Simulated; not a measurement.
**Migration of Ta in Si2W**

These are results of DFT PBE, scalar-relativistic, plane waves, PAW, not measurements. Run with 420 eV cutoff, 4×4×3 k-mesh, shifted by half a step, Gaussian smearing of 0.10 eV, no spin polarisation.

In a supercell of 24 host sites, Ta trades places with a neighbouring W vacancy, moving 3.23 Å between the relaxed ends. Climbing-image nudged elastic band at fixed cell with images 0 (start) to 6 (end), the path measured over all atoms, converged to 0.05 eV/Å; the order of the saddle wasn't checked, and the small cell leaves errors of about a tenth of an eV.

Spin-orbit coupling is left out, which matters for the bands and energies of heavy elements.

Command:

```bash
dft run input.yaml --threads 4 --pin off --max-ram 10240MiB --backend cpu --events-out ev --progress --plain --runs-dir out
```

Input:

```yaml
crystal:
  lattice:
    - [0.0, -6.4579906303, 0.0]
    - [-6.4579906303, 0.0, 0.0]
    - [0.0, 0.0, -7.866827823]
  atoms:
    - { symbol: Si, position: [0.5020586459, 0.49418095, 0.6627079224] }
    - { symbol: Si, position: [0.5020586459, 0.00581905, 0.6627079224] }
    - { symbol: Si, position: [-0.0020586459, 0.49418095, 0.6627079224] }
    - { symbol: Si, position: [0.25, 0.25, 0.1680775044] }
    - { symbol: Si, position: [-0.0020586459, 0.00581905, 0.6627079224] }
    - { symbol: Si, position: [0.25, 0.75, 0.167914027] }
    - { symbol: Si, position: [0.75, 0.25, 0.1634964381] }
    - { symbol: Si, position: [0.75, 0.75, 0.1659529565] }
    - { symbol: Si, position: [0.75, 0.75, 0.8340470435] }
    - { symbol: Si, position: [0.75, 0.25, 0.8365035619] }
    - { symbol: Si, position: [0.25, 0.75, 0.832085973] }
    - { symbol: Si, position: [0.5020586459, 0.49418095, 0.3372920776] }
    - { symbol: Si, position: [0.25, 0.25, 0.8319224956] }
    - { symbol: Si, position: [0.5020586459, 0.00581905, 0.3372920776] }
    - { symbol: Si, position: [-0.0020586459, 0.49418095, 0.3372920776] }
    - { symbol: Si, position: [0.9979413541, 1.00581905, 0.3372920776] }
    - { symbol: Ta, position: [0.75, 0.75, 0.5] }
    - { symbol: W, position: [0.25, 0.75, 0.5] }
    - { symbol: W, position: [0.5005965957, 0.4979255138, 0.0] }
    - { symbol: W, position: [0.25, 0.25, 0.5] }
    - { symbol: W, position: [0.5005965957, 0.0020744862, 0.0] }
    - { symbol: W, position: [-0.0005965957, 0.4979255138, 0.0] }
    - { symbol: W, position: [-0.0005965957, 1.0020744862, 1.0] }
basis:
  ecutwfc: 420
  xc_grid: 2
kpoints:
  mp_grid: { grid: [4, 4, 3], shift: [0.5, 0.5, 0.0] }
hamiltonian:
  xc: pbe
scf:
  occupations: { method: gaussian, width: 0.1 }
output:
  forces: true
neb:
  images: 5
  f_tol: 0.05
  max_iterations: 70
  order_check: false
  final_atoms:
    - { symbol: Si, position: [0.502058642, 0.5058190623, 0.6627079175] }
    - { symbol: Si, position: [0.502058642, -0.0058190623, 0.6627079175] }
    - { symbol: Si, position: [-0.002058642, 0.5058190623, 0.6627079175] }
    - { symbol: Si, position: [0.25, 0.25, 0.1679140239] }
    - { symbol: Si, position: [-0.002058642, -0.0058190623, 0.6627079175] }
    - { symbol: Si, position: [0.25, 0.75, 0.1680774953] }
    - { symbol: Si, position: [0.75, 0.25, 0.1659529658] }
    - { symbol: Si, position: [0.75, 0.75, 0.1634964751] }
    - { symbol: Si, position: [0.75, 0.75, 0.8365035249] }
    - { symbol: Si, position: [0.75, 0.25, 0.8340470342] }
    - { symbol: Si, position: [0.25, 0.75, 0.8319225047] }
    - { symbol: Si, position: [0.502058642, 0.5058190623, 0.3372920825] }
    - { symbol: Si, position: [0.25, 0.25, 0.8320859761] }
    - { symbol: Si, position: [0.502058642, -0.0058190623, 0.3372920825] }
    - { symbol: Si, position: [-0.002058642, 0.5058190623, 0.3372920825] }
    - { symbol: Si, position: [0.997941358, 0.9941809377, 0.3372920825] }
    - { symbol: Ta, position: [0.75, 0.25, 0.5] }
    - { symbol: W, position: [0.25, 0.75, 0.5] }
    - { symbol: W, position: [0.5005966319, 0.5020745076, 0.0] }
    - { symbol: W, position: [0.25, 0.25, 0.5] }
    - { symbol: W, position: [0.5005966319, -0.0020745076, 0.0] }
    - { symbol: W, position: [-0.0005966319, 0.5020745076, 0.0] }
    - { symbol: W, position: [-0.0005966319, 0.9979254924, 1.0] }
```

Course of the band:

```csv
iteration,largest band force (eV/Å),climbing image,energies over image 0 (eV)
1,7.523,none,0.000 2.533 9.097 12.803 9.097 2.533 0.000
2,3.096,none,0.000 1.420 5.041 7.387 5.041 1.420 0.000
3,0.720,none,0.000 1.298 4.380 6.069 4.380 1.298 0.000
4,0.166,3,0.000 1.249 4.290 5.990 4.290 1.249 0.000
5,0.030,3,0.000 1.244 4.283 5.987 4.283 1.244 0.000
```

Final band:

```csv
image,path (Å),E − E(0) (eV),Ta x (Å),Ta y (Å),Ta z (Å),force on Ta (eV/Å)
0,0.00,0.000,-4.843,-4.843,-3.933,0.00
1,0.64,1.244,-4.448,-4.843,-3.933,3.48
2,1.28,4.283,-3.862,-4.843,-3.933,4.59
3,1.92,5.987,-3.229,-4.843,-3.933,0.00
4,2.56,4.283,-2.596,-4.843,-3.933,4.59
5,3.20,1.244,-2.010,-4.843,-3.933,3.48
6,3.84,0.000,-1.614,-4.843,-3.933,0.00
```

Barrier 5.99 eV. It took 13 min on 4 threads of Intel(R) Xeon(R) Processor @ 2.70GHz, on a shared host, peak memory 3.7 GiB.